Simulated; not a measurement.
# AlGaAs2: an axial (c/a) deformation path

One table from this session's results is given with a row withheld; the runs are named, their logs left out.

Method: DFT PBE, scalar-relativistic, plane waves, PAW.

### The structure to begin with

It takes space group R3m (No. 160, trigonal). The conventional cell has a = 4.011 Å, b = 4.011 Å, c = 19.638 Å, α = 90.00°, β = 90.00°, γ = 120.00°. Al (site symmetry 3m) has 4 As at 2.45 to 2.46 Å as nearest neighbours. Ga (site symmetry 3m) has 4 As at 2.46 Å as nearest neighbours. As (site symmetry 3m) is surrounded by 1 Al at 2.46 Å and 3 Ga at 2.46 Å. Around As (site symmetry 3m) lie 3 Al at 2.45 Å and 1 Ga at 2.46 Å.

Coordinates:

```
Al Ga As
1.0
     2.00566    1.15797    6.54588
    -2.00566    1.15797    6.54588
     0.00000   -2.31594    6.54588
Al Ga As
1 1 2
Direct
  0.99976 0.99976 0.99976
  0.50013 0.50013 0.50013
  0.12484 0.12484 0.12484
  0.62527 0.62527 0.62527
```

Source of the structure: the Materials Project (structure only).

The first run:

Input file input.yaml:

```yaml
crystal:
  lattice:
    - [2.0056614335, 1.1579691685, 6.5458783057]
    - [-2.0056614335, 1.1579691685, 6.5458783057]
    - [0.0, -2.3159383371, 6.5458783057]
  atoms:
    - { symbol: Al, position: [0.99975888, 0.99975888, 0.99975888] }
    - { symbol: Ga, position: [0.50012895, 0.50012895, 0.50012895] }
    - { symbol: As, position: [0.12484424, 0.12484424, 0.12484424] }
    - { symbol: As, position: [0.62526893, 0.62526893, 0.62526893] }
basis:
  ecutwfc: 420
kpoints:
  mp_grid: { grid: [6, 6, 6] }
hamiltonian:
  xc: pbe
scf:
  occupations: { method: gaussian, width: 0.1 }
output:
  forces: true
  stress: true
  eigenvalues: true
```

Command:

```bash
$ dft run input.yaml --threads 1 --pin off --max-ram 1228MiB --backend cpu --events-out ev --progress --plain --runs-dir out
```

Among the steps run: Quick check of gap, pressure and forces; The undisturbed cell; ρ = 0.850; At ρ = 1.200; At ρ = 0.920; ρ = 1.100; ρ = 0.960; ρ = 1.050; Point ρ = 0.800; Point ρ = 1.300.

One table of the session follows, with a row left open; its other results are not shown here.

It belongs to the step «The scan collected». The scan, with free energies counted from the undisturbed cell:

```
    ρ  ΔE (meV/atom)  pressure (GPa)  gap on the mesh (eV)
0.800          444.3             9.0                  0.13
0.850          223.6             5.8                  0.15
0.920              ?               ?                     ?
0.960           12.8             2.6                  0.68
1.000            0.0             2.4                  0.89
1.050           16.4             2.7                  0.89
1.100           60.4             3.4                  0.70
1.200          205.4             5.7                  0.00
1.300          395.0             8.7                  0.00
```

**Question.** Estimate the row for ρ = 0.920.

Worked estimate for «ΔE (meV/atom)». A straight line through the neighbours (0.850, 223.6) and (0.960, 12.8) gives 223.6 + (12.8 − 223.6) × (0.920 − 0.850) / (0.960 − 0.850) = 89.5; a parabola fitted to 4 rows on both sides gives 49.0.

**Answer.** ΔE (meV/atom): 55.0; pressure (GPa): 3.2; gap on the mesh (eV): 0.45. In «ΔE (meV/atom)» the line misses by +34.5 and the parabola by -6.0.

Where the gap reads zero, the mesh chosen for the insulator is on the coarse side.

Cost: 9 of the runs behind this (PBE single point; inputs of 4 atoms) took 7.2 to 8.5 s of wall time each (median 7.6 s), on one thread (processor not recorded). The program was a development build.
